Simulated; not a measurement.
# TiRu: restoring forces

TiRu is deformed so: atom 1 (Ti) moved by (0.030, 0.000, 0.000) Å. What stress and forces result, by LAPW, PAW and all-electron datasets made for the crystal?

Computed with an electronic-structure code (DFT PBEsol, scalar-relativistic, unless a step's input says otherwise).

## 1. The system as given

Symmetry: Pm-3m, No. 221, cubic system. The conventional cell has a = 3.070 Å, b = 3.070 Å, c = 3.070 Å, α = 90.00°, β = 90.00°, γ = 90.00°. Around Ti (site symmetry m-3m) lie 8 Ru at 2.66 Å. Ru (site symmetry m-3m) is surrounded by 8 Ti at 2.66 Å.

Structure file:

```cif
data_structure
_symmetry_space_group_name_H-M 'P 1'
_symmetry_Int_Tables_number 1
_cell_length_a 3.0696
_cell_length_b 3.0696
_cell_length_c 3.0696
_cell_angle_alpha 90.000
_cell_angle_beta 90.000
_cell_angle_gamma 90.000
_cell_volume 28.92
loop_
_atom_site_label
_atom_site_type_symbol
_atom_site_fract_x
_atom_site_fract_y
_atom_site_fract_z
_atom_site_occupancy
Ti1 Ti 0.00000 0.00000 0.00000 1
Ru1 Ru 0.50000 0.50000 0.50000 1
```

Atoms are numbered in the order of the input: Ti1, Ru2.

## 2. The deformed structure

Space group Pm-3m before, P4mm after.

## 3. Full-potential LAPW

File input.yaml:

```yaml
crystal:
  lattice:
    - [3.06957001, 0.0, 0.0]
    - [0.0, 3.06957001, 0.0]
    - [0.0, 0.0, 3.06957001]
  atoms:
    - { symbol: Ti, position: [0.0097733558, 0.0, 0.0] }
    - { symbol: Ru, position: [0.5, 0.5, 0.5] }
kpoints:
  mp_grid: { grid: [11, 11, 11] }
scf:
  occupations: { method: fermi_dirac, width: 0.05 }
hamiltonian:
  xc: pbesol
  pseudopotentials: { kind: all_electron, lapw: { basis_error: 0.00025 } }
output:
  forces: true
  stress: true
  eigenvalues: true
```

Log, cut to the lines that bear on the results:

```text
LAPW: plane waves up to 9.082 Å⁻¹, error target 2.5e-4 eV per atom; small_component_spin mean_spin; Ti in spheres of 1.300 Å, 18 of its electrons in bands, Dirac shells []; Ru in spheres of 1.341 Å, 32 of its electrons in bands, Dirac shells []
[...]
Pseudopotentials: kind: all_electron
Pseudopotential: Ti, LAPW, valence charge 18, Koelling and Harmon's equation, gaussian nucleus
Pseudopotential: Ru, LAPW, valence charge 32, Koelling and Harmon's equation, gaussian nucleus
Functional definition: PBEsol
[...]
Crystal: 2 atoms, lattice volume = 28.922 Å³
Basis set: ecut = 314.22362654011795 eV, 365 PW (Γ), exchange–correlation at level 2
Bands: 30, of which v1, the nominal top of the filled ones, is band 25 counted from 1 (24 counted from 0)
Symmetry: 8 space group operations
Space group: P4mm (ITA 99), of the structure as read, at distance tolerance 3.1e-5 Å
k-points: 126 of 1331 (time reversal used)
[...]
SCF iter   1: F=—  HF=-146443.413376 eV  |F-HF|=—  |Δ(HF+E_count)|=         —  Δρ=6.87e-2  dr2=1.62e0  ethr=3.24e-3  ⟨swp⟩=2.0  Hψ=22554  notcnv=0
[...]
the basis was enlarged: its passes take 1.1 MiB over the memory plan, 1 of 1 planned eigensolver slots
[...]
SCF iter  11: F=-146442.086946 eV  HF=-146442.086947 eV  |F-HF|=7.14e-8  |Δ(HF+E_count)|=   2.75e-8  Δρ=1.14e-5  dr2=5.96e-8  ethr=4.07e-10  ⟨swp⟩=2.0  Hψ=11363  notcnv=0
[...]
SCF converged after 11 iterations
Free energy (F): -146442.086946 eV
[...]
E sigma→0 (E₀):  -146442.083996 eV
Entropy (-TS):   -0.005901 eV (-2.951 meV/atom)
Fermi energy:    20.376987 eV
[...]
--- Forces (eV/Å), atoms counted from 1 ---
  atom   1  Ti    -0.16966050    -0.00000000     0.00000000
  atom   2  Ru     0.16966669     0.00000000     0.00000000
[...]
--- Stress (GPa, compression-positive) ---
       -5.110314      -0.000000       0.000000
       -0.000000      -5.104933       0.000000
        0.000000       0.000000      -5.104933
  P = ⅓ Tr σ = -5.1067 GPa (-51.067 kbar)
--- Band table (eV; the first three rows and the last of 126) ---
[...]
```

Wall time 88 s (1 thread, shared host).

In short: pressure -5.11 GPa; no gap; largest force 0.170 eV/Å.

## 4. Frozen-core PAW

input.yaml: that of step 3 with these lines changed.

```diff
@@ -14,3 +14,3 @@
   xc: pbesol
-  pseudopotentials: { kind: all_electron, lapw: { basis_error: 0.00025 } }
+  pseudopotentials: { kind: paw }
 output:
@@ -19 +19,2 @@
   eigenvalues: true
+  efg: { contact_densities: true }
```

Log, cut to the lines that bear on the results:

```text
Ru: output.efg is read without spin–orbit coupling, which moves field gradients at and beside such atoms by some per cent and up to a factor of two; PAW files take it under magnetization.noncollinear and magnetization.spin_orbit
[...]
Pseudopotentials: kind: paw
Pseudopotential: Ti, paw, valence charge 12, recommended cutoff 420 eV (normal)
Pseudopotential: Ru, paw, valence charge 16, recommended cutoff 420 eV (normal)
[... 1 set-up line as earlier in the session ...]
[...]
Crystal: 2 atoms, lattice volume = 28.922 Å³
Basis set: ecut = 420 eV, 587 PW (Γ), exchange–correlation on 48×48×48 points (8 copies of the dense FFT grid, shifted against one another)
Bands: 18, of which v1, the nominal top of the filled ones, is band 14 counted from 1 (13 counted from 0)
[... 2 set-up lines as earlier in the session ...]
[...]
  atom   1  Ti    -0.16971852    -0.00000000     0.00000000
  atom   2  Ru     0.16963327    -0.00000000     0.00000000
[...]
--- Stress (GPa, compression-positive) ---
       -5.077916       0.000000       0.000000
       -0.000000      -5.072446       0.000000
        0.000000       0.000000      -5.072446
  P = ⅓ Tr σ = -5.0743 GPa (-50.743 kbar)
--- PAW observables at the nuclei: V_zz in 10²¹ V/m², potentials from the cell's mean, atoms counted from 1 ---
  atom   1  Ti V_zz =    +0.012153   η = 0.0000   by run symmetry: allowed
            electrostatic potential = -2537.549585 V   contact ρ = 56646.400380 e/Å³
  atom   2  Ru V_zz =    -0.012803   η = 0.0000   by run symmetry: allowed
            electrostatic potential = -6800.317232 V   contact ρ = 718382.101964 e/Å³
--- Band table (eV; the first three rows and the last of 126) ---
  k-point 0: bands = ["-53.4969", "-37.7792", "-23.4675", "-23.4675", "-23.4670", "-14.0161", "-14.0156", "-14.0156", "11.8704", "14.1542", "14.1586", "17.6163", "17.6216", "17.6216", "20.6096", "20.6195", "22.3548", "22.3548"]
[...]
```

It took 8 s on 1 thread, shared host.

Read from it: pressure -5.07 GPa; no gap; largest force 0.170 eV/Å.

## 5. All-electron PAW on datasets made for the crystal

input.yaml: that of step 4 with these lines changed.

```diff
@@ -14,3 +14,3 @@
   xc: pbesol
-  pseudopotentials: { kind: paw }
+  pseudopotentials: { kind: all_electron, datasets: crystal }
 output:
```

Log, cut to the lines that bear on the results:

```text
[...]
band count auto-derived: 13 (N_el = 12.0; filled up to band 6; 10 by the electrons, moments and atoms)
Ru: output.efg is read without spin–orbit coupling, which moves field gradients at and beside such atoms by some per cent and up to a factor of two; PAW files take it under magnetization.noncollinear and magnetization.spin_orbit
[...]
[... 1 set-up line as earlier in the session ...]
Pseudopotential: Ti, paw, valence charge 12, recommended cutoff 320 eV (normal), Koelling and Harmon's equation, gaussian nucleus
Pseudopotential: Ru, paw, valence charge 16, recommended cutoff 320 eV (normal), Koelling and Harmon's equation, gaussian nucleus
[... 1 set-up line as earlier in the session ...]
[...]
Crystal: 2 atoms, lattice volume = 28.922 Å³
Basis set: ecut = 320 eV, 389 PW (Γ), exchange–correlation on 36×36×36 points (8 copies of the dense FFT grid, shifted against one another)
[...]
  atom   1  Ti    -0.16970079    -0.00000000     0.00000000
  atom   2  Ru     0.16970092     0.00000000     0.00000000
[...]
--- Stress (GPa, compression-positive) ---
       -5.109201       0.000000       0.000000
        0.000000      -5.103811       0.000000
        0.000000       0.000000      -5.103811
  P = ⅓ Tr σ = -5.1056 GPa (-51.056 kbar)
  It holds what live shells' own plane waves past their cutoff add
--- PAW observables at the nuclei: V_zz in 10²¹ V/m², potentials from the cell's mean, atoms counted from 1 ---
  atom   1  Ti V_zz =    +0.012484   η = 0.0000   by run symmetry: allowed
            electrostatic potential = -2536.046802 V   contact ρ = 56693.346791 e/Å³
  atom   2  Ru V_zz =    -0.013000   η = 0.0000   by run symmetry: allowed
            electrostatic potential = -6798.634360 V   contact ρ = 718410.590128 e/Å³
--- Band table (eV; the first three rows and the last of 126) ---
  k-point 0: bands = ["13.1717", "15.4561", "15.4605", "18.9196", "18.9249", "18.9249", "21.9141", "21.9240", "23.6580", "23.6580", "23.6644"]
[...]
```

Wall time 22 s (1 thread, shared host).

Read from it: pressure -5.11 GPa; no gap; largest force 0.170 eV/Å.

## 6. Side by side

Stress (GPa, compression positive):

| method | xx | yy | zz | yz | xz | xy |
| --- | --- | --- | --- | --- | --- | --- |
| LAPW | -5.11 | -5.10 | -5.10 | 0.00 | 0.00 | 0.00 |
| PAW | -5.08 | -5.07 | -5.07 | 0.00 | 0.00 | 0.00 |
| crystal datasets | -5.11 | -5.10 | -5.10 | 0.00 | 0.00 | 0.00 |

Forces (eV/Å):

| atom | LAPW x | LAPW y | LAPW z | PAW x | PAW y | PAW z | crystal datasets x | crystal datasets y | crystal datasets z |
| --- | --- | --- | --- | --- | --- | --- | --- | --- | --- |
| Ti1 | -0.170 | 0.000 | 0.000 | -0.170 | 0.000 | 0.000 | -0.170 | 0.000 | 0.000 |
| Ru2 | 0.170 | 0.000 | 0.000 | 0.170 | 0.000 | 0.000 | 0.170 | 0.000 | 0.000 |

| method | pressure (GPa) | largest force (eV/Å) | Vzz Ti1 (10²¹ V/m²) | Vzz Ru2 (10²¹ V/m²) | SCF cycles, all passes | time |
| --- | --- | --- | --- | --- | --- | --- |
| LAPW | -5.11 | 0.170 | – | – | 11 | 88 s |
| PAW | -5.07 | 0.170 | 0.01 | -0.01 | 6 | 8 s |
| crystal datasets | -5.11 | 0.170 | 0.01 | -0.01 | 12 | 22 s |

## 7. Results

| quantity | value |
| --- | --- |
| pressure | LAPW -5.11, PAW -5.07, crystal datasets -5.11 GPa |
| largest shear or deviatoric stress (LAPW) | 0.00 GPa |
| force on Ti1 along the move | -0.170 eV/Å |

What this shows: Ti1 feels a force against its move, a stiffness of 5.66 eV/Å² with all periodic images moving together. No run of the undeformed cell stands beside it, so the pressure holds what the given cell had before the change. PAW: stress within 0.03 GPa of LAPW, forces within 1 meV/Å. Crystal datasets: stress within 0.01 GPa of LAPW, forces within 1 meV/Å.
